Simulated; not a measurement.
# LaF3, one cell by several methods

```xyz
4
Lattice="-1.9411 1.9411 3.3348 1.9411 -1.9411 3.3348 1.9411 1.9411 -3.3348" Properties=species:S:1:pos:R:3 pbc="T T T"
La    0.0000    0.0000    0.0000
F     0.0000    1.9411    1.6674
F     0.0000    0.0000    3.3348
F     1.9411    0.0000    1.6674
```

Atom numbers follow the list: La1, F2, F3, F4.

The cell is the one relaxed in the Materials Project (mp-323), not relaxed further here; entries there can be hypothetical.

Spin–orbit coupling is left out, though it moves levels of the heavy atoms by tenths of an eV or more.

All numbers are computed: DFT, r2SCAN, PAW with the program's default frozen-core files, scalar-relativistic; DFT, r2SCAN, all-electron PAW with datasets made for the crystal, scalar-relativistic; DFT, r2SCAN, all-electron LAPW, scalar-relativistic.

For PAW: a Γ-centred 10×10×10 k mesh, Fermi–Dirac smearing of 0.02 eV, cutoff 500 eV, no spin polarisation; the PAW files were made with PBE, and the program remakes their frozen cores for this functional. The crystal-made all-electron datasets (AE datasets) take a cutoff of 460 eV at this cell. LAPW targets a basis error of 1 meV/atom. The runs share mesh, smearing and spin set-up. Plane-wave (PAW) pressures include the program's estimate of the Pulay term.

Stress and pressure are positive in compression.

Spin–orbit coupling is left out, which moves gradients at and beside heavy atoms by some per cent and at worst by a factor of two.

Levels count from the top of the valence band.

```json
{"quantity": "pressure (GPa)", "PAW": "-3.02", "AE datasets": "-3.02", "LAPW": "-3.02"}
{"quantity": "band gap (eV)", "PAW": "5.696", "AE datasets": "5.755", "LAPW": "5.756"}
{"quantity": "highest filled level at P (eV)", "PAW": "-0.082", "AE datasets": "-0.082", "LAPW": "-0.082"}
{"quantity": "lowest empty level at P (eV)", "PAW": "5.781", "AE datasets": "5.841", "LAPW": "5.842"}
{"quantity": "highest filled level at Γ (eV)", "PAW": "-0.054", "AE datasets": "-0.054", "LAPW": "-0.054"}
{"quantity": "lowest empty level at Γ (eV)", "PAW": "6.003", "AE datasets": "6.067", "LAPW": "6.068"}
{"quantity": "field gradient Vzz at La1 (10²¹ V/m²)", "PAW": "-2.49", "AE datasets": "-2.47", "LAPW": "–"}
{"quantity": "field gradient Vzz at F2 (10²¹ V/m²)", "PAW": "2.31", "AE datasets": "2.30", "LAPW": "–"}
{"quantity": "field gradient Vzz at F3 (10²¹ V/m²)", "PAW": "-6.21", "AE datasets": "-6.18", "LAPW": "–"}
```

PAW's pressure differs from the LAPW value by about 0.01 GPa or less.

Time and hardware: 3 timed runs behind this (inputs of 4 atoms) took 49 s to 1.8 min of wall time each, on one thread of Intel Xeon Platinum 8259CL (Skylake/Cascade Lake). Launch command: `dft run input.yaml --threads 1 --pin off --max-ram 4096MiB --backend cpu --events-out ev --progress --plain --runs-dir out`. The hosts were shared, and the program was a development build.
